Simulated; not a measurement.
# BiTe3 (R3m): settings compared

The runs below take BiTe3 through band structure, single point, equation of state, with LDA, r2SCAN.

Program: an electronic-structure code. These are calculated values, not measurements. Logs are shortened: lines on timing, memory, paths and dates and some standing lists are left out, and cuts for length are marked.

**1. The structure**

It takes space group R3m (No. 160, trigonal). The conventional cell has a = 4.317 Å, b = 4.317 Å, c = 24.875 Å, α = 90.00°, β = 90.00°, γ = 120.00°. Around Bi (site symmetry 3m) lie 6 Te at 3.18 to 3.22 Å. Te (site symmetry 3m) has 3 Bi at 3.18 Å and 3 Te at 3.27 Å as nearest neighbours. Te (site symmetry 3m) is surrounded by 3 Bi at 3.22 Å and 3 Te at 3.30 Å. Around Te (site symmetry 3m) lie 6 Te at 3.27 to 3.30 Å.

The cell comes from a database or a generator and needn't be the stable form of this composition.

**2. Band structure, LDA**

Input file input.yaml:

```yaml
crystal:
  lattice:
    - [2.1583991894, 1.246152353, 8.2915284248]
    - [-2.1583991894, 1.246152353, 8.2915284248]
    - [0.0, -2.492304706, 8.2915284248]
  atoms:
    - { symbol: Bi, position: [0.607435, 0.607435, 0.607435] }
    - { symbol: Te, position: [0.19482, 0.19482, 0.19482] }
    - { symbol: Te, position: [0.022723, 0.022723, 0.022723] }
    - { symbol: Te, position: [0.776523, 0.776523, 0.776523] }
hamiltonian:
  xc: lda
  pseudopotentials: { kind: paw }
kpoints:
  mp_grid: { grid: [7, 7, 7] }
  band_path:
    path:
      - [[0.0, 0.0, 0.0], [0.5, 0.0, 0.0], [0.5, 0.181725171, -0.181725171]]
      - [[0.818274829, 0.5, 0.181725171], [0.5, 0.5, 0.5], [0.0, 0.0, 0.0], [0.3408625855, 0.0, -0.3408625855]]
      - [[0.6591374145, 0.3408625855, 0.0], [0.5, 0.5, 0.0], [0.6591374145, 0.6591374145, 0.181725171], [0.5, 0.5, 0.5]]
      - [[0.5, 0.0, 0.0], [0.818274829, 0.3408625855, 0.3408625855]]
    npoints: 14
scf:
  occupations: { method: fermi_dirac, width: 0.05 }
  n_extra_bands: 10
output:
  forces: true
  stress: true
  eigenvalues: true
  fatbands: true
```

Potentials or basis: built-in PAW.

Run with:

```console
> dft run input.yaml --threads 2 --pin off --max-ram 5632MiB --backend cpu --events-out ev --progress --plain --runs-dir out
```

Log:

```text
Warning: RAYON_NUM_THREADS=2 ignored (pool sized by the plan → 2); use --threads N
basis.fft_grid_basis auto: the FFT boxes are laid along the combinations [[1, 0, -1], [0, 1, -1], [0, 0, 1]] of the cell's own vectors, 4.317, 4.317 and 8.658 Å long. The dense box has 30×30×60 points. Along the cell's own vectors, as sized, it would have 60×60×60, 4.00 times as many. Of the 6 symmetry operations that the crystal satisfies within crystal.symmetry.tolerance (time reversal apart; of a slab, those that keep its plane) the dense box along the cell's own vectors carries 6, and the one as laid loses 4 of those. basis.fft_grid_basis: typed keeps the cell's own vectors: state it where this run's energies or levels are differenced outside the engine with another run's, or held beside a run that keeps those vectors.
scf.n_extra_bands = 10 over 32 filled bands (N_el = 63.0): the run solves 42 bands
Engine: dft, aarch64-unknown-linux-gnu
Pseudopotentials: kind: paw
Pseudopotential: Bi, paw, valence charge 15, recommended cutoff 420 eV (normal), Bi.paw
Pseudopotential: Te, paw, valence charge 16, recommended cutoff 420 eV (normal), Te.paw
Functional definition: SPW92
  exchange = slater_x
  correlation = pw_c
Crystal: 4 atoms, lattice volume = 133.810 Å³
Basis set: ecut = 420 eV, 2595 PW (Γ), FFT grids on a1−a3, a2−a3, a3
Bands: 42, of which v1, the nominal top of the filled ones, is band 32 counted from 1 (31 counted from 0)
Symmetry: 6 space group operations
Space group: R3m (ITA 160), of the structure as read, at distance tolerance 5.1e-5 Å
k-points: 44 of 343 (time reversal used)
Non-local potential: Bi, projectors of the file, l = 0: 2, l = 1: 2, l = 2: 2, l = 3: 2
Non-local potential: Te, projectors of the file, l = 0: 2, l = 1: 2, l = 2: 2, l = 3: 2
PAW form: soft (Blöchl's): semilocal exchange-correlation on the pseudo side does not see the compensation charge
PAW frozen core: Bi, regenerated for the run's functional, and the local potential with it (the file was generated under x = pbe(κ = 0.804, μ = 0.2195149727645171), c = pbe(β = 0.06672455060314922))
PAW frozen core: Te, regenerated for the run's functional, and the local potential with it (the file was generated under x = pbe(κ = 0.804, μ = 0.2195149727645171), c = pbe(β = 0.06672455060314922))
PAW one-centre angular grid: Bi, 590 points (default); XC on 64 Gauss nodes
PAW one-centre angular grid: Te, 590 points (default); XC on 64 Gauss nodes
Initial density: superposition of atomic densities (neutral atoms: chi_scale 0, normalization atom), corrected by the library's trained network
Initial wavefunctions: pseudopotential atomic-orbital guess
Functional: x = slater, c = lda
SCF iter   1: F=—  HF=-32567.222001 eV  |F-HF|=—  |Δ(HF+E_count)|=         —  Δρ=4.61e-3  dr2=4.17e-2  ethr=1.77e-3  ⟨swp⟩=8.6  Hψ=8840  notcnv=0  defer=61
preconditioner: auto → LDOS  [metal: Δε(μ)=0.035 eV  Ē_g=10.093 eV  σ=0.050 eV  W_gap=0.17  n_scr=30 (ndim 8)  ℏωp=15.4 eV  f_vac=0.014  D(μ)=3.04/eV (n_scr^D=22)  β→1.0]
SCF iter   2: F=—  HF=-32567.211117 eV  |F-HF|=—  |Δ(HF+E_count)|=   1.09e-2  Δρ=1.27e-3  dr2=3.14e-3  ethr=6.61e-5  ⟨swp⟩=2.2  Hψ=3868  notcnv=0  defer=184
SCF iter   3: F=—  HF=-32567.210338 eV  |F-HF|=—  |Δ(HF+E_count)|=   7.79e-4  Δρ=7.94e-4  dr2=1.15e-3  ethr=4.99e-6  ⟨swp⟩=2.0  Hψ=3234  notcnv=0  defer=184
SCF iter   4: F=—  HF=-32567.210002 eV  |F-HF|=—  |Δ(HF+E_count)|=   3.36e-4  Δρ=2.30e-4  dr2=9.32e-5  ethr=1.82e-6  ⟨swp⟩=2.0  Hψ=3007  notcnv=0  defer=184
SCF iter   5: F=—  HF=-32567.209969 eV  |F-HF|=—  |Δ(HF+E_count)|=   3.32e-5  Δρ=4.96e-5  dr2=5.73e-6  ethr=1.48e-7  ⟨swp⟩=2.0  Hψ=3044  notcnv=0  defer=184
SCF iter   6: F=—  HF=-32567.209968 eV  |F-HF|=—  |Δ(HF+E_count)|=   1.35e-6  Δρ=8.73e-6  dr2=1.20e-7  ethr=9.09e-9  ⟨swp⟩=2.0  Hψ=3045  notcnv=0  defer=184
SCF iter   7: F=-32567.209968 eV  HF=-32567.209968 eV  |F-HF|=5.32e-9  |Δ(HF+E_count)|=   2.99e-8  Δρ=2.16e-6  dr2=7.17e-9  ethr=1.59e-10  ⟨swp⟩=12.1  Hψ=9724  notcnv=0
SCF 1 converged in 7 iterations: F = -32567.209968 eV  dr2 = 7.17e-9
NSCF: frozen V_eff on 130 k-points
SCF converged after 7 iterations
Free energy (F): -32567.209968 eV
Harris-Foulkes:  -32567.209968 eV  (|F-HF|=5.32e-9)
Internal energy: -32567.184367 eV  (E = F + TS)
E sigma→0 (E₀):  -32567.197167 eV
Entropy (-TS):   -0.025601 eV (-6.400 meV/atom)
Fermi energy:    9.001358 eV
--- Per-component energies (eV) ---
  E_band       = -899.612341
  E_kinetic    = 845.260821
  E_local      = -5234.317443  (includes V_loc(G=0)·N_el)
  E_nonlocal   = -350.782154
  E_hartree    = 2866.607794
  E_xc         = -521.043515
  E_vxc        = -457.750308  (∫ρ·V_xc dr)
  E_paw        = -23881.759393  (= ΣΔE_a)
  E_vpaw       = -1435.237482  (= ΣTr[D̂ρ^β])
  E_aug_tail   = -0.001165  (compensation charges beyond the density's cutoff)
  E_ewald      = -6293.180410
  E_core_change = 2.031099  (= ΣΔE_core)
  E_smearing   = -0.025601  (= −TS)
  E_closure    = 0.000000  (closes the sum)
  Σ components = -32567.209968   (vs F -32567.209968, Δ=0.00e0)
--- Forces (eV/Å), atoms counted from 1 ---
  atom   1  Bi    -0.00000000     0.00000000    -0.04219287
  atom   2  Te     0.00000000    -0.00000000     0.11798307
  atom   3  Te    -0.00000000    -0.00000000    -0.06540853
  atom   4  Te     0.00000000     0.00000000    -0.01037285
  max |Σ_I F_I| component: 8.81e-6 eV/Å
--- Stress (GPa, compression-positive) ---
       -3.280185       0.000000      -0.000000
        0.000000      -3.280185       0.000000
       -0.000000       0.000000      -4.034400
  P = ⅓ Tr σ = -3.5316 GPa (-35.316 kbar)
--- Band table (eV; the first three rows and the last of 44) ---
  k-point 0: bands = ["-28.0487", "-28.0418", "-28.0418", "-28.0157", "-28.0157", "-28.0134", "-27.9979", "-27.9965", "-27.9965", "-27.9790", "-27.9790", "-27.9555", "-27.9555", "-27.9263", "-27.9263", "-13.9001", "-13.9001", "-13.8968", "-13.8864", "-13.8864", "-4.4086", "-2.6206", "-2.4728", "0.6345", "5.5641", "6.9347", "6.9347", "7.9872", "7.9872", "8.0266", "8.4975", "8.5880", "8.5880", "10.5027", "10.5027", "11.5448", "12.6453", "14.6207", "15.2304", "15.2304", "15.6732", "15.8440"]
  k-point 1: bands = ["-28.0484", "-28.0419", "-28.0413", "-28.0158", "-28.0151", "-28.0128", "-27.9981", "-27.9968", "-27.9960", "-27.9797", "-27.9785", "-27.9561", "-27.9556", "-27.9265", "-27.9261", "-13.9023", "-13.8990", "-13.8952", "-13.8868", "-13.8847", "-4.2321", "-2.6100", "-2.2565", "0.3373", "5.6679", "6.3441", "6.5635", "6.6797", "7.0187", "7.4755", "8.9435", "9.2969", "9.6703", "10.7249", "10.7787", "11.1224", "13.1085", "13.9232", "15.2896", "15.3975", "15.7647", "15.9312"]
  k-point 2: bands = ["-28.0479", "-28.0422", "-28.0403", "-28.0161", "-28.0138", "-28.0107", "-27.9986", "-27.9976", "-27.9949", "-27.9814", "-27.9773", "-27.9574", "-27.9558", "-27.9271", "-27.9258", "-13.9075", "-13.8980", "-13.8932", "-13.8859", "-13.8796", "-3.7231", "-2.4731", "-1.8422", "-0.4270", "4.6835", "5.2102", "6.2683", "6.2840", "6.7596", "6.7667", "8.6575", "9.3405", "9.4272", "10.9469", "11.1974", "11.5344", "12.8915", "14.7697", "15.0802", "16.1288", "16.2892", "16.6390"]
  k-point 43: bands = ["-28.0484", "-28.0419", "-28.0413", "-28.0158", "-28.0151", "-28.0128", "-27.9980", "-27.9968", "-27.9960", "-27.9797", "-27.9785", "-27.9561", "-27.9556", "-27.9265", "-27.9261", "-13.9023", "-13.8990", "-13.8952", "-13.8868", "-13.8847", "-3.9149", "-3.5938", "-0.9165", "-0.3989", "5.5149", "5.7288", "6.6992", "7.2862", "7.4007", "8.0696", "8.5093", "8.9869", "9.1195", "10.6032", "11.0066", "11.4570", "13.6696", "14.4739", "14.6077", "15.2041", "15.3583", "15.8457"]
```

Wall time 54 s (2 threads of Arm Neoverse V2, shared host); peak memory 0.59 GiB.

What came out:

```yaml
Free_energy: -32567.2100 eV
Pressure: -3.5 GPa
Largest_force: 0.118 eV/Å
Band_gap_on_the_k_mesh: none (metal or under the smearing width)
```

Forces on the atoms (eV/Å):
```
Bi   0.000  0.000 -0.042
Te   0.000  0.000  0.118
Te   0.000  0.000 -0.065
Te   0.000  0.000 -0.010
```

Levels at the corners of the path, in eV from the Fermi level:
```csv
point,band 28,band 29,band 30,band 31,band 32,band 33,band 34,band 35,band 36,band 37
Γ,-1.01,-1.01,-0.97,-0.50,-0.41,-0.41,1.50,1.50,2.54,3.64
L,-2.78,-2.43,-1.95,-0.88,-0.66,0.58,1.79,2.36,2.56,4.00
B1,-3.85,-2.69,-2.57,-0.65,-0.26,1.09,2.25,2.99,3.17,5.74
B,-3.85,-2.69,-2.57,-0.65,-0.26,1.09,2.25,2.99,3.17,5.74
Z,-1.87,-1.53,-1.53,0.06,0.06,0.99,1.39,1.39,1.44,4.75
Γ,-1.01,-1.01,-0.97,-0.50,-0.41,-0.41,1.50,1.50,2.54,3.64
X,-3.37,-3.28,-1.79,-1.41,0.36,0.67,2.45,2.73,3.34,5.72
Q,-3.37,-3.28,-1.79,-1.41,0.36,0.67,2.45,2.73,3.34,5.72
F,-3.40,-3.19,-1.52,-0.99,-0.03,0.24,2.21,2.72,2.91,3.29
P1,-3.33,-2.58,-1.94,-0.55,-0.49,0.55,1.91,2.67,2.85,3.54
Z,-1.87,-1.53,-1.53,0.06,0.06,0.99,1.39,1.39,1.44,4.75
L,-2.78,-2.43,-1.95,-0.88,-0.66,0.58,1.79,2.36,2.56,4.00
P,-3.33,-2.58,-1.94,-0.55,-0.49,0.55,1.91,2.67,2.85,3.54
```

Caveat: spin-orbit coupling is left out, which moves the levels of the heavy elements; the PAW data sets come from PBE, with cores solved anew for the run's functional, which leaves a small shift of forces and pressure.

**3. Single point, LDA, 31.45 Å³/atom (volume scaled by 0.94)**

Input file input.yaml:

```yaml
crystal:
  lattice:
    - [2.114337863, 1.2207135343, 8.122266065]
    - [-2.114337863, 1.2207135343, 8.122266065]
    - [0.0, -2.4414270687, 8.122266065]
  atoms:
    - { symbol: Bi, position: [0.607435, 0.607435, 0.607435] }
    - { symbol: Te, position: [0.19482, 0.19482, 0.19482] }
    - { symbol: Te, position: [0.022723, 0.022723, 0.022723] }
    - { symbol: Te, position: [0.776523, 0.776523, 0.776523] }
hamiltonian:
  xc: lda
  pseudopotentials: { kind: paw }
kpoints:
  mp_grid: { grid: [7, 7, 7] }
scf:
  occupations: { method: fermi_dirac, width: 0.05 }
output:
  forces: true
  stress: true
  eigenvalues: true
```

Potentials or basis: built-in PAW.

Run with:

```console
> dft run input.yaml --threads 2 --pin off --max-ram 5632MiB --backend cpu --events-out ev --progress --plain --runs-dir out
```

It took 11 s on 2 threads of Arm Neoverse V2, shared host; peak memory 0.43 GiB.

Results (log left out):

```yaml
Free_energy: -32567.3179 eV
Pressure: -0.6 GPa
Largest_force: 0.039 eV/Å
Band_gap_on_the_k_mesh: none (metal or under the smearing width)
```

Caveat: spin-orbit coupling is left out, which moves the levels of the heavy elements; the PAW data sets come from PBE, with cores solved anew for the run's functional, which leaves a small shift of forces and pressure.

[end of part 1 of 2]
